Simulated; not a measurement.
# NiSe: one candidate structure

Where does NiSe go from the start given, structure listed in a database for this formula (P6_3/mmc, No. 194)?

Program: an electronic-structure code. Level of theory: DFT PBE, scalar-relativistic, plane waves, PAW. These are calculated values, not measurements.

1 further run of the same task is left out (for a known fault of the program).

## Step 1: The structure to begin with

Symmetry: P6_3/mmc, No. 194, hexagonal system. The conventional cell has a = 3.656 Å, b = 3.656 Å, c = 5.250 Å, α = 90.00°, β = 90.00°, γ = 120.00°. Around Ni (site symmetry -3m) lie 6 Se at 2.49 Å and 2 Ni at 2.62 Å. Around Se (site symmetry -6m2) lie 6 Ni at 2.49 Å.

Coordinates:

```
Ni Se
1.0
     3.65627    0.00000    0.00000
    -1.82814    3.16643    0.00000
     0.00000    0.00000    5.24951
Ni Se
2 2
Direct
  0.00000 0.00000 0.00000
  0.00000 0.00000 0.50000
  0.33333 0.66667 0.25000
  0.66667 0.33333 0.75000
```

## Step 2: A first look at the start

input.yaml

```yaml
crystal:
  lattice:
    - [3.6562730755, 0.0, 0.0]
    - [-1.8281365377, 3.1664253665, 0.0]
    - [0.0, 0.0, 5.24950917]
  atoms:
    - { symbol: Ni, position: [0.0, 0.0, 0.0], spin: 2.0 }
    - { symbol: Ni, position: [0.0, 0.0, 0.5], spin: 2.0 }
    - { symbol: Se, position: [0.33333333, 0.66666667, 0.25] }
    - { symbol: Se, position: [0.66666667, 0.33333333, 0.75] }
basis:
  ecutwfc: 420
kpoints:
  mp_grid: { grid: [6, 6, 4] }
hamiltonian:
  xc: pbe
scf:
  occupations: { method: gaussian, width: 0.1 }
  lower_state_search: "off"
output:
  forces: true
  stress: true
  eigenvalues: true
  populations: true
magnetization:
  spin_polarized: true
```

Launch:

```sh
dft run input.yaml --threads 1 --pin off --max-ram 2560MiB --backend cpu --events-out ev --progress --plain --runs-dir out
```

Standard output (excerpt; [...] marks lines left out):

```text
[...]
SCF converged after 15 iterations
Magnetization: 0.0000 μB (34.0000 up, 34.0000 down)
Absolute magnetization: 0.0000 μB (∫|ρ↑−ρ↓|, with the PAW one-centre terms)
Spin contamination: 0.0000 ħ² per cell (⟨S²⟩ above its minimum at these occupations)
Per-site moments (μB) at R_I (Å): [(4.04631525464521e-6, 1.0253297263249206), (4.0463152547339144e-6, 1.0253297263249206), (-2.222882448678122e-7, 1.0253297263249206), (-2.222882450989521e-7, 1.0253297263249206)]
Free energy (F): -22618.509032 eV
[...]
E sigma→0 (E₀):  -22618.497183 eV
Entropy (-TS):   -0.023700 eV (-5.925 meV/atom)
Fermi energy:    14.467312 eV
[...]
--- Forces (eV/Å), atoms counted from 1 ---
  atom   1  Ni    -0.00000000    -0.00000000    -0.00000000
  atom   2  Ni    -0.00000000    -0.00000000     0.00000000
  atom   3  Se     0.00000000    -0.00000000     0.00000000
  atom   4  Se    -0.00000000     0.00000000     0.00000000
[...]
--- Stress (GPa, compression-positive) ---
        3.002166      -0.000000       0.000000
       -0.000000       3.002166       0.000000
        0.000000       0.000000       1.270372
  P = ⅓ Tr σ = 2.4249 GPa (24.249 kbar)
--- Band table (eV; the first three rows and the last of 42) ---
[...]
--- Löwdin populations: 4 sites ---
  site symbol       q [e]    m [muB]
     0     Ni     17.4777     0.0000
     1     Ni     17.4777     0.0000
     2     Se     16.3123     0.0000
     3     Se     16.3123     0.0000
  spilling = 0.006176 (of n_electrons = 68.000000)
```

Run time: 9.3 s. Hardware: 1 thread of Intel Xeon at 2.80GHz (Skylake/Cascade Lake), shared host; peak memory 0.45 GiB.

Site by site:

| atom | Löwdin electrons |
| --- | --- |
| Ni1 | 17.48 |
| Ni2 | 17.48 |
| Se3 | 16.31 |
| Se4 | 16.31 |

The Löwdin counts miss 0.42 of the 68 electrons, which the atomic orbitals do not span, so they are no charges.

Read-out: pressure 2.4 GPa, largest force 0.00 eV/Å, gap on this mesh none (metal). By this gap the next run takes a mesh of 12×12×10.

## Step 3: The relaxation

input.yaml

```yaml
crystal:
  lattice:
    - [3.6562730755, 0.0, 0.0]
    - [-1.8281365377, 3.1664253665, 0.0]
    - [0.0, 0.0, 5.24950917]
  atoms:
    - { symbol: Ni, position: [0.0, 0.0, 0.0] }
    - { symbol: Ni, position: [0.0, 0.0, 0.5] }
    - { symbol: Se, position: [0.33333333, 0.66666667, 0.25] }
    - { symbol: Se, position: [0.66666667, 0.33333333, 0.75] }
basis:
  ecutwfc: 420
kpoints:
  mp_grid: { grid: [12, 12, 10] }
hamiltonian:
  xc: pbe
scf:
  occupations: { method: gaussian, width: 0.1 }
output:
  forces: true
  stress: true
  eigenvalues: true
relax:
  adjacent_minimum: "off"
  f_tol: 0.01
  max_steps: 80
  cell: { stress_tol: 0.05 }
```

Launch:

```sh
dft run input.yaml --threads 1 --pin off --max-ram 2560MiB --backend cpu --events-out ev --progress --plain --runs-dir out
```

Standard output:

```text
Warning: RAYON_NUM_THREADS=1 ignored (pool sized by the plan → 1); use --threads N
Engine: dft, x86_64-unknown-linux-gnu
Pseudopotentials: kind: paw
Pseudopotential: Ni, paw, valence charge 18, recommended cutoff 420 eV (normal), Ni.paw
Pseudopotential: Se, paw, valence charge 16, recommended cutoff 420 eV (normal), Se.paw
Functional definition: PBE
  parameter kappa = 0.804
  parameter beta = 0.06672455060314922
  exchange = pbe_x(kappa = kappa, mu = beta*pi^2/3)
  correlation = pbe_c(beta = beta)
Crystal: 4 atoms, lattice volume = 60.775 Å³
Basis set: ecut = 420 eV, 1157 PW (Γ), exchange–correlation on 50×50×72 points (8 copies of the dense FFT grid, shifted against one another)
Bands: 41, of which v1, the nominal top of the filled ones, is band 34 counted from 1 (33 counted from 0)
Symmetry: 24 space group operations
Space group: P63/mmc (ITA 194), of the structure as read, at distance tolerance 3.9e-5 Å
k-points: 114 of 1440
Non-local potential: Ni, projectors of the file, l = 0: 3, l = 1: 2, l = 2: 3, l = 3: 1
Non-local potential: Se, projectors of the file, l = 0: 2, l = 1: 2, l = 2: 3, l = 3: 1
PAW form: soft (Blöchl's): semilocal exchange-correlation on the pseudo side does not see the compensation charge
PAW one-centre angular grid: Ni, 590 points (default); XC on 64 Gauss nodes
PAW one-centre angular grid: Se, 590 points (default); XC on 64 Gauss nodes
Initial density: superposition of atomic densities (neutral atoms: chi_scale 0, normalization atom), corrected by the library's trained network
Initial wavefunctions: pseudopotential atomic-orbital guess
Functional: x = pbe(κ = 0.804, μ = 0.2195149727645171), c = pbe(β = 0.06672455060314922)
SCF iter   1: F=—  HF=-22618.523801 eV  |F-HF|=—  |Δ(HF+E_count)|=         —  Δρ=2.83e-3  dr2=2.57e-3  ethr=1.77e-3  ⟨swp⟩=5.2  Hψ=16088  notcnv=0  defer=44
preconditioner: auto → LDOS  [metal: Δε(μ)=0.023 eV  Ē_g=8.944 eV  σ=0.100 eV  W_gap=0.13  n_scr=22 (ndim 8)  ℏωp=26.9 eV  f_vac=0.020  D(μ)=2.29/eV (n_scr^D=22)  β→1.0]
SCF iter   2: F=—  HF=-22618.524348 eV  |F-HF|=—  |Δ(HF+E_count)|=   5.47e-4  Δρ=1.66e-3  dr2=7.95e-4  ethr=3.78e-6  ⟨swp⟩=2.0  Hψ=9422  notcnv=0  defer=46
SCF iter   3: F=—  HF=-22618.524226 eV  |F-HF|=—  |Δ(HF+E_count)|=   1.22e-4  Δρ=6.15e-4  dr2=1.24e-4  ethr=1.17e-6  ⟨swp⟩=2.7  Hψ=7903  notcnv=0  defer=46
SCF iter   4: F=—  HF=-22618.524200 eV  |F-HF|=—  |Δ(HF+E_count)|=   2.55e-5  Δρ=1.45e-4  dr2=8.18e-6  ethr=1.83e-7  ⟨swp⟩=2.4  Hψ=7076  notcnv=0  defer=46
SCF iter   5: F=—  HF=-22618.524150 eV  |F-HF|=—  |Δ(HF+E_count)|=   5.08e-5  Δρ=1.26e-4  dr2=6.34e-6  ethr=1.20e-8  ⟨swp⟩=1.1  Hψ=4468  notcnv=0  defer=46
SCF iter   6: F=—  HF=-22618.524149 eV  |F-HF|=—  |Δ(HF+E_count)|=   7.35e-7  Δρ=3.45e-5  dr2=4.61e-7  ethr=9.33e-9  ⟨swp⟩=1.6  Hψ=4631  notcnv=0  defer=46
SCF iter   7: F=-22618.524149 eV  HF=-22618.524149 eV  |F-HF|=5.46e-11  |Δ(HF+E_count)|=   4.60e-8  Δρ=2.17e-6  dr2=1.52e-9  ethr=1.47e-10  ⟨swp⟩=7.9  Hψ=21361  notcnv=0
SCF 1 converged in 7 iterations: F = -22618.524149 eV  dr2 = 1.52e-9
relax step   1: F+E_penalty+E_count = -22618.52414890 eV  Δ(F+E_penalty+E_count) = +0.000e0 eV  max|allowed force component| = 5.782e-18 eV/Å  Δτ_max = 0.0000 Å  P = +2.421 GPa  Ω = 60.775 Å³  (7 SCF iters, dr2 threshold 1.00e-7 eV, accepted)
Crystal: 4 atoms, lattice volume = 61.693 Å³
Basis set: ecut = 420 eV, 1241 PW (Γ), exchange–correlation on 50×50×72 points (8 copies of the dense FFT grid, shifted against one another)
Initial density: handed on by an earlier stage of this run
Initial wavefunctions: those handed on with the density
iter 1 solved again at ethr=1.74e-5 eV; its pass at ethr=3.10e-3 eV (dr2=1.19e-2 eV) is discarded
SCF iter   1: F=—  HF=-22618.537315 eV  |F-HF|=—  |Δ(HF+E_count)|=         —  Δρ=4.36e-3  dr2=1.12e-2  ethr=1.74e-5  ⟨swp⟩=1.9  Hψ=20916  notcnv=0
preconditioner: auto → LDOS  [metal: Δε(μ)=0.009 eV  Ē_g=8.836 eV  σ=0.100 eV  W_gap=0.05  n_scr=22 (ndim 8)  ℏωp=26.7 eV  f_vac=0.022  D(μ)=2.33/eV (n_scr^D=22)  β→1.0]
SCF iter   2: F=—  HF=-22618.536393 eV  |F-HF|=—  |Δ(HF+E_count)|=   9.21e-4  Δρ=3.18e-3  dr2=3.19e-3  ethr=1.64e-5  ⟨swp⟩=2.0  Hψ=5722  notcnv=0
SCF iter   3: F=—  HF=-22618.536000 eV  |F-HF|=—  |Δ(HF+E_count)|=   3.94e-4  Δρ=1.36e-3  dr2=6.94e-4  ethr=4.69e-6  ⟨swp⟩=2.1  Hψ=8202  notcnv=0
SCF iter   4: F=—  HF=-22618.535877 eV  |F-HF|=—  |Δ(HF+E_count)|=   1.22e-4  Δρ=1.89e-4  dr2=1.22e-5  ethr=1.02e-6  ⟨swp⟩=2.0  Hψ=5637  notcnv=0
SCF iter   5: F=—  HF=-22618.535837 eV  |F-HF|=—  |Δ(HF+E_count)|=   4.04e-5  Δρ=3.31e-5  dr2=4.26e-7  ethr=1.80e-8  ⟨swp⟩=2.1  Hψ=8016  notcnv=0
SCF iter   6: F=-22618.535837 eV  HF=-22618.535837 eV  |F-HF|=4.07e-8  |Δ(HF+E_count)|=   6.69e-8  Δρ=8.88e-6  dr2=2.71e-8  ethr=5.88e-10  ⟨swp⟩=5.1  Hψ=19065  notcnv=0
SCF 2 converged in 6 iterations: F = -22618.535837 eV  dr2 = 2.71e-8
relax step   2: F+E_penalty+E_count = -22618.53583689 eV  Δ(F+E_penalty+E_count) = -1.169e-2 eV  max|allowed force component| = 3.469e-17 eV/Å  Δτ_max = 0.0000 Å  P = +0.505 GPa  Ω = 61.693 Å³  energy of the carried Pulay correction = -1.851e-4 eV  (6 SCF iters, dr2 threshold 4.00e-7 eV, accepted)
Crystal: 4 atoms, lattice volume = 61.948 Å³
iter 1 solved again at ethr=1.07e-6 eV; its pass at ethr=3.10e-3 eV (dr2=7.25e-4 eV) is discarded
SCF iter   1: F=—  HF=-22618.536828 eV  |F-HF|=—  |Δ(HF+E_count)|=         —  Δρ=1.26e-3  dr2=7.74e-4  ethr=1.07e-6  ⟨swp⟩=2.0  Hψ=19799  notcnv=0
preconditioner: auto → LDOS  [metal: Δε(μ)=0.013 eV  Ē_g=8.816 eV  σ=0.100 eV  W_gap=0.07  n_scr=22 (ndim 8)  ℏωp=26.7 eV  f_vac=0.021  D(μ)=2.33/eV (n_scr^D=22)  β→1.0]
SCF iter   2: F=—  HF=-22618.536788 eV  |F-HF|=—  |Δ(HF+E_count)|=   4.03e-5  Δρ=1.03e-3  dr2=3.31e-4  ethr=1.07e-6  ⟨swp⟩=2.0  Hψ=5968  notcnv=0
SCF iter   3: F=—  HF=-22618.536688 eV  |F-HF|=—  |Δ(HF+E_count)|=   1.00e-4  Δρ=3.59e-4  dr2=4.91e-5  ethr=4.87e-7  ⟨swp⟩=2.4  Hψ=7578  notcnv=0
SCF iter   4: F=—  HF=-22618.536680 eV  |F-HF|=—  |Δ(HF+E_count)|=   8.29e-6  Δρ=4.62e-5  dr2=7.79e-7  ethr=7.22e-8  ⟨swp⟩=2.1  Hψ=5807  notcnv=0
SCF iter   5: F=-22618.536679 eV  HF=-22618.536679 eV  |F-HF|=7.95e-8  |Δ(HF+E_count)|=   9.28e-8  Δρ=1.61e-5  dr2=1.04e-7  ethr=5.88e-10  ⟨swp⟩=5.9  Hψ=20940  notcnv=0
SCF 3 converged in 5 iterations: F = -22618.536679 eV  dr2 = 1.04e-7
relax step   3: F+E_penalty+E_count = -22618.53667937 eV  Δ(F+E_penalty+E_count) = -8.425e-4 eV  max|allowed force component| = 1.850e-17 eV/Å  Δτ_max = 0.0000 Å  P = -0.006 GPa  Ω = 61.948 Å³  energy of the carried Pulay correction = -2.344e-4 eV  (5 SCF iters, dr2 threshold 4.00e-7 eV, accepted)
Crystal: 4 atoms, lattice volume = 61.945 Å³
iter 1 solved again at ethr=5.14e-9 eV; its pass at ethr=3.10e-3 eV (dr2=3.49e-6 eV) is discarded
SCF iter   1: F=—  HF=-22618.536734 eV  |F-HF|=—  |Δ(HF+E_count)|=         —  Δρ=9.77e-5  dr2=3.97e-6  ethr=5.14e-9  ⟨swp⟩=3.0  Hψ=22444  notcnv=0
preconditioner: auto → LDOS  [metal: Δε(μ)=0.012 eV  Ē_g=8.819 eV  σ=0.100 eV  W_gap=0.07  n_scr=22 (ndim 8)  ℏωp=26.7 eV  f_vac=0.021  D(μ)=2.32/eV (n_scr^D=22)  β→1.0]
SCF iter   2: F=—  HF=-22618.536687 eV  |F-HF|=—  |Δ(HF+E_count)|=   4.64e-5  Δρ=4.08e-5  dr2=4.43e-7  ethr=5.14e-9  ⟨swp⟩=2.0  Hψ=6467  notcnv=0
SCF iter   3: F=—  HF=-22618.536687 eV  |F-HF|=—  |Δ(HF+E_count)|=   1.44e-7  Δρ=2.01e-5  dr2=1.19e-7  ethr=6.52e-10  ⟨swp⟩=2.0  Hψ=8409  notcnv=0
SCF iter   4: F=—  HF=-22618.536687 eV  |F-HF|=—  |Δ(HF+E_count)|=   3.03e-8  Δρ=6.79e-6  dr2=1.81e-8  ethr=1.75e-10  ⟨swp⟩=2.0  Hψ=8347  notcnv=0
SCF iter   5: F=-22618.536687 eV  HF=-22618.536687 eV  |F-HF|=4.95e-10  |Δ(HF+E_count)|=   2.02e-9  Δρ=1.19e-6  dr2=5.38e-10  ethr=9.59e-12  ⟨swp⟩=4.0  Hψ=16763  notcnv=0
SCF 4 converged in 5 iterations: F = -22618.536687 eV  dr2 = 5.38e-10
relax step   4: F+E_penalty+E_count = -22618.53668700 eV  Δ(F+E_penalty+E_count) = -7.624e-6 eV  max|allowed force component| = 2.313e-17 eV/Å  Δτ_max = 0.0000 Å  P = -0.003 GPa  Ω = 61.945 Å³  energy of the carried Pulay correction = -2.333e-4 eV  (5 SCF iters, dr2 threshold 6.52e-9 eV, accepted)
Initial wavefunctions: pseudopotential atomic-orbital guess (no wavefunctions were taken with the density)
iter 1 solved again at ethr=8.91e-8 eV; its pass at ethr=3.10e-3 eV (dr2=6.06e-5 eV) is discarded
SCF iter   1: F=—  HF=-22618.535112 eV  |F-HF|=—  |Δ(HF+E_count)|=         —  Δρ=7.09e-4  dr2=6.67e-6  ethr=8.91e-8  ⟨swp⟩=3.0  Hψ=28994  notcnv=0
preconditioner: auto → LDOS  [metal: Δε(μ)=0.013 eV  Ē_g=8.819 eV  σ=0.100 eV  W_gap=0.07  n_scr=22 (ndim 8)  ℏωp=26.7 eV  f_vac=0.021  D(μ)=2.32/eV (n_scr^D=22)  β→1.0]
SCF iter   2: F=—  HF=-22618.536892 eV  |F-HF|=—  |Δ(HF+E_count)|=   1.78e-3  Δρ=8.39e-5  dr2=2.97e-6  ethr=9.81e-9  ⟨swp⟩=2.0  Hψ=6379  notcnv=0
SCF iter   3: F=—  HF=-22618.536891 eV  |F-HF|=—  |Δ(HF+E_count)|=   8.44e-7  Δρ=6.76e-5  dr2=1.49e-6  ethr=4.37e-9  ⟨swp⟩=2.0  Hψ=8319  notcnv=0
SCF iter   4: F=—  HF=-22618.536891 eV  |F-HF|=—  |Δ(HF+E_count)|=   2.73e-7  Δρ=9.25e-6  dr2=2.71e-8  ethr=2.20e-9  ⟨swp⟩=2.0  Hψ=5766  notcnv=0
SCF iter   5: F=—  HF=-22618.536891 eV  |F-HF|=—  |Δ(HF+E_count)|=  9.31e-10  Δρ=1.69e-6  dr2=8.21e-10  ethr=3.99e-11  ⟨swp⟩=2.6  Hψ=7726  notcnv=0
SCF iter   6: F=-22618.536891 eV  HF=-22618.536891 eV  |F-HF|=3.64e-11  |Δ(HF+E_count)|=  2.55e-10  Δρ=3.65e-7  dr2=3.82e-11  ethr=1.00e-12  ⟨swp⟩=4.0  Hψ=21847  notcnv=0
SCF 5 converged in 6 iterations: F = -22618.536891 eV  dr2 = 3.82e-11
relax step   5: F+E_penalty+E_count = -22618.53689068 eV  Δ(F+E_penalty+E_count) = -2.037e-4 eV  max|allowed force component| = 9.252e-18 eV/Å  Δτ_max = 0.0000 Å  P = -0.009 GPa  Ω = 61.945 Å³  stress off target by 9.49e-3 GPa  SCF on the basis re-selected at this cell (its energy is not comparable with the rows above)  (6 SCF iters)
basis re-selected at this cell: Δ(F+E_penalty+E_count) = -2.037e-4 eV, ΔP = -0.005 GPa vs the last step (what re-selecting the basis moved, of the pressure what is left beyond the Pulay correction that the steps carried, after the strain that the cell walked since its last selection, with what the two solves' SCF thresholds leave and, on support functions, any second-order correction that the steps lacked; it is no measure of the basis error at this ecutwfc). This SCF's stress stands 9.49e-3 GPa from its target on what of the cell is left free (relax.cell.stress_tol is 5.00e-2 GPa) and its largest allowed force component is 9.25e-18 eV/Å (relax.f_tol is 1.00e-2 eV/Å): within both
SCF converged after 6 iterations
Free energy (F): -22618.536891 eV
Harris-Foulkes:  -22618.536891 eV  (|F-HF|=3.64e-11)
Internal energy: -22618.525277 eV  (E = F + TS)
E sigma→0 (E₀):  -22618.531084 eV
Entropy (-TS):   -0.011613 eV (-2.903 meV/atom)
Fermi energy:    14.129993 eV
--- Per-component energies (eV) ---
  E_band       = -1320.554982
  E_kinetic    = 804.084620
  E_local      = -12143.546398  (includes V_loc(G=0)·N_el)
  E_nonlocal   = 97.316110
  E_hartree    = 5486.956446
  E_xc         = -376.824537
  E_vxc        = -413.701332  (∫ρ·V_xc dr)
  E_paw        = -7096.324210  (= ΣΔE_a)
  E_vpaw       = -638.621391  (= ΣTr[D̂ρ^β])
  E_aug_tail   = -0.000140  (compensation charges beyond the density's cutoff)
  E_ewald      = -9390.187167
  E_smearing   = -0.011613  (= −TS)
  E_closure    = 0.000000  (closes the sum)
  Σ components = -22618.536891   (vs F -22618.536891, Δ=0.00e0)
--- Forces (eV/Å), atoms counted from 1 ---
  atom   1  Ni    -0.00000000    -0.00000000     0.00000000
  atom   2  Ni    -0.00000000     0.00000000     0.00000000
  atom   3  Se    -0.00000000     0.00000000     0.00000000
  atom   4  Se     0.00000000     0.00000000     0.00000000
  max |Σ_I F_I| component: 2.31e-18 eV/Å
--- Stress (GPa, compression-positive) ---
       -0.009491      -0.000000      -0.000000
       -0.000000      -0.009491      -0.000000
       -0.000000      -0.000000      -0.007102
  P = ⅓ Tr σ = -0.0087 GPa (-0.087 kbar)
--- Band table (eV; the first three rows and the last of 114) ---
  k-point 0: bands = ["-89.0016", "-88.9956", "-49.4373", "-49.4373", "-49.4327", "-49.4307", "-49.4307", "-49.3620", "-34.4665", "-34.4665", "-34.4663", "-34.4663", "-34.4645", "-34.4645", "-34.4615", "-34.4615", "-34.4597", "-34.4597", "-1.5155", "0.9052", "6.9865", "9.5523", "9.5523", "11.1599", "11.8089", "11.8089", "12.1201", "12.1201", "12.7151", "12.7151", "12.9301", "12.9301", "14.0323", "14.2726", "15.5885", "15.5885", "16.9066", "17.3528", "20.3833", "20.3833", "23.7805"]
  k-point 1: bands = ["-89.0014", "-88.9957", "-49.4371", "-49.4371", "-49.4310", "-49.4308", "-49.4308", "-49.3637", "-34.4665", "-34.4665", "-34.4663", "-34.4663", "-34.4644", "-34.4644", "-34.4615", "-34.4615", "-34.4597", "-34.4597", "-1.4746", "0.8087", "7.1462", "9.5859", "9.5859", "11.1829", "11.8293", "11.8293", "11.8878", "11.8878", "12.7049", "12.7049", "13.1581", "13.1581", "13.9321", "13.9733", "15.5615", "15.5615", "17.0278", "17.6062", "20.3690", "20.3690", "23.2101"]
  k-point 2: bands = ["-89.0010", "-88.9962", "-49.4366", "-49.4366", "-49.4313", "-49.4313", "-49.4260", "-49.3687", "-34.4665", "-34.4665", "-34.4664", "-34.4664", "-34.4641", "-34.4641", "-34.4617", "-34.4617", "-34.4597", "-34.4597", "-1.3529", "0.5505", "7.5915", "9.6861", "9.6861", "11.2244", "11.4848", "11.4848", "11.8889", "11.8889", "12.6368", "12.6368", "13.3162", "13.5863", "13.5863", "13.6724", "15.4778", "15.4778", "17.3516", "18.1315", "20.3498", "20.3498", "22.4182"]
  k-point 113: bands = ["-88.9985", "-88.9985", "-49.4348", "-49.4348", "-49.4348", "-49.4348", "-49.3973", "-49.3973", "-34.4659", "-34.4659", "-34.4659", "-34.4659", "-34.4634", "-34.4634", "-34.4631", "-34.4631", "-34.4589", "-34.4589", "0.5514", "0.5514", "7.9038", "7.9038", "8.2589", "8.2589", "10.6195", "10.6195", "12.3371", "12.3371", "12.3691", "12.3691", "12.8117", "12.8117", "12.9678", "12.9678", "15.7591", "15.7591", "19.9042", "19.9042", "20.4250", "20.4250", "23.0235"]
--- Relaxed structure (4 steps of the walk, 4 accepted, 1 SCFs on fresh bases) ---
  F+E_penalty+E_count = -22618.53689068 eV   max|allowed force component| = 9.252e-18 eV/Å   (the final SCF, on the basis selected at the relaxed cell)
  cell:  # Å, volume = 61.9446 Å³
    - [3.701772432214574, -2.922676322581119e-11, 0.0]
    - [-1.850886216081976, 3.205828965341343, 0.0]
    - [0.0, 0.0, 5.219790962142142]
  atoms:
    - { symbol: Ni, position: [-1.0140796002310119e-35, 5.7813980237602815e-36, 7.643293726843309e-37] }
    - { symbol: Ni, position: [-1.3555892223110458e-36, 2.2254422530160486e-35, 0.5000000000000001] }
    - { symbol: Se, position: [0.33333333333333337, 0.6666666666666667, 0.25000000000000006] }
    - { symbol: Se, position: [0.6666666666666665, 0.3333333333333333, 0.7500000000000001] }
```

It took 58 s on 1 thread of Intel Xeon at 2.80GHz (Skylake/Cascade Lake), shared host; peak memory 0.56 GiB.

Relaxation path:

| step | E - E(step 1) (eV/cell) | largest force component (eV/Å) | pressure (GPa) | volume (Å³) |
| --- | --- | --- | --- | --- |
| 1 | 0.0000 | 0.0000 | 2.42 | 60.78 |
| 2 | -0.0117 | 0.0000 | 0.50 | 61.69 |
| 3 | -0.0125 | 0.0000 | -0.01 | 61.95 |
| 4 | -0.0125 | 0.0000 | 0.00 | 61.94 |
| 5 | -0.0127 | 0.0000 | -0.01 | 61.94 |

Step 1 is the start. Step 5 repeats the geometry before it on a plane-wave basis chosen anew for that cell, so its energy need not be comparable with the rows above.

|  | before | after | change |
| --- | --- | --- | --- |
| a (Å) | 3.656 | 3.702 | +1.2 % |
| b (Å) | 3.656 | 3.702 | +1.2 % |
| c (Å) | 5.250 | 5.220 | -0.6 % |
| volume (Å³/atom) | 15.19 | 15.49 | +1.9 % |
| shortest distance (Å) | 2.486 | 2.504 | +0.7 % |
| space group (0.01 Å) | P6_3/mmc | P6_3/mmc | same |

The run keeps the 24 symmetry operations of the start, so it could not have lowered the symmetry.

## Step 4: Results

Formation energies count from the elements, computed with the same settings in runs not shown here.

```
                          quantity                                                                       value
                              cell  a = 3.702 Å, b = 3.702 Å, c = 5.220 Å, α = 90.00°, β = 90.00°, γ = 120.00°
                       space group                                                          P6_3/mmc (No. 194)
                            volume                                                               15.49 Å³/atom
                   gap on the mesh                                                                none (metal)
formation energy from the elements                                                              -0.233 eV/atom
```

What this shows: The space group stayed P6_3/mmc, and from the first guess the volume went from 15.19 to 15.49 Å³/atom. With -0.23 eV/atom it lies under the elements, which doesn't yet make it stable against other compounds of them. A spin-polarised run here lost its starting moments, which speaks against magnetism, though one start doesn't rule it out.
